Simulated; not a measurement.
EuNiGe3:

```xyz
5
Lattice="-2.1658 2.1658 4.9065 2.1658 -2.1658 4.9065 2.1658 2.1658 -4.9065" Properties=species:S:1:pos:R:3 pbc="T T T"
Eu    0.0000    0.0000    0.0160
Ge    0.0000    0.0000    5.7228
Ge    0.0000    2.1658    2.4275
Ge    2.1658    0.0000    2.4275
Ni    0.0000    0.0000    3.3947
```

The cell is a database's computed one.

| Quantity | Value |
| --- | --- |
| Program | unnamed code |
| Task | relaxation of cell and atoms |
| Functional | RPBE |
| Potentials or basis | built-in PAW |
| Cutoff | 420 eV (not typed: the program's choice for these potentials) |
| k mesh | 9 × 9 × 9 |
| Occupations | fermi-dirac, width 0.05 eV |
| Spin | collinear spin, ferromagnetic start |
| Starting moments | [7.0, 0.0, 0.0, 0.0, 1.0] μB |

At the start: volume 18.41 Å³/atom.

Task: How do energy, volume and symmetry change on relaxing?

Result: It ends after 6 steps and the volume is 19.41 Å³/atom (+5.4 %); space group I4mm (No. 107, to 0.05 Å); moment 6.77 μB per cell.

Step by step:
```
step  energy change (eV)  largest force (eV/Å)  volume (Å³)
   1              0.0000                0.1080        92.06
   2             -0.0605                0.1587        96.70
   3             -0.0636                0.0389        96.98
   4             -0.0640                0.0102        97.05
   5             -0.0640                0.0016        97.05
   6             -0.0657                0.0016        97.05
```

Final structure:
```yaml
crystal:
  lattice:
    - [-2.20322, 2.20322, 4.99832]
    - [2.20322, -2.20322, 4.99832]
    - [2.20322, 2.20322, -4.99832]
  atoms:
    - { symbol: Eu, position: [0.00231, 0.00231, 0.00000] }
    - { symbol: Ge, position: [0.58246, 0.58246, 0.00000] }
    - { symbol: Ge, position: [0.74736, 0.24736, 0.50000] }
    - { symbol: Ge, position: [0.24736, 0.74736, 0.50000] }
    - { symbol: Ni, position: [0.34600, 0.34600, 0.00000] }
```

Caveat: the plane-wave basis is chosen anew once the cell has moved, so the energies of steps on either side of that aren't comparable; without U or exact exchange the f levels are misplaced, which can close gaps and shift moments and volumes; the PAW data sets come from PBE, with cores solved anew for the run's functional, which leaves a small shift of forces and pressure.

The RPBE cell relaxation behind this (5 atoms in its input) took 6.6 min of wall time on 2 threads of Arm Neoverse V1, with a peak memory of 0.79 GiB. Command: `dft run input.yaml --threads 2 --pin off --max-ram 5120MiB --backend cpu --events-out ev --progress --plain --runs-dir out`. The host was shared, so the time is rough. The program was a development build.
